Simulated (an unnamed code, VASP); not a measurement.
# Two plane-wave programs on Cr

```
Cr
1.0
     2.96890    0.00000    0.00000
     0.00000    2.96890    0.00000
     0.00000    0.00000    5.93780
Cr
4
Cartesian
  0.0000 0.0000 0.0000
  0.0000 0.0000 2.9689
  1.4844 1.4844 1.4844
  1.4844 1.4844 4.4533
```

Alike in both runs: task single point; functional PBE; k mesh 10 × 10 × 5; occupations fermi-dirac, width 0.05 eV; no spin polarisation.

```csv
,VASP,unnamed code
version,VASP 6.6.1,unnamed code
potentials or method,"VASP PAW PBE potentials, release 64 (Cr_pv)","PAW with the unnamed code's default frozen-core files, scalar-relativistic"
plane-wave cutoff (eV),520,420
valence electrons in the cell,48,56
```

```csv
,VASP,unnamed code,unnamed code less VASP
pressure (GPa),-24.9,-24.6,+0.31
```

The two sets of potentials don't hold the same shells in valence.

Caveats: so large a pressure means that the cell lies far from this level's equilibrium, or that cutoff or potentials fall short (VASP); the run has no spin polarisation. Spin polarisation is off, so any magnetic state and its effect on volume and gap are missing.

Run times:

- unnamed code: 2 s of wall time on 2 threads of an Intel Xeon Platinum 8375C (Ice Lake), started by `dft run input.yaml --threads 2 --pin off --max-ram 6144MiB --backend cpu --events-out ev --progress --plain --runs-dir out`.

Each run was timed once on a host shared with other jobs, which can slow it. A run may also have computed things that aren't shown. The unnamed code was a development build. These times show the scale of the cost.
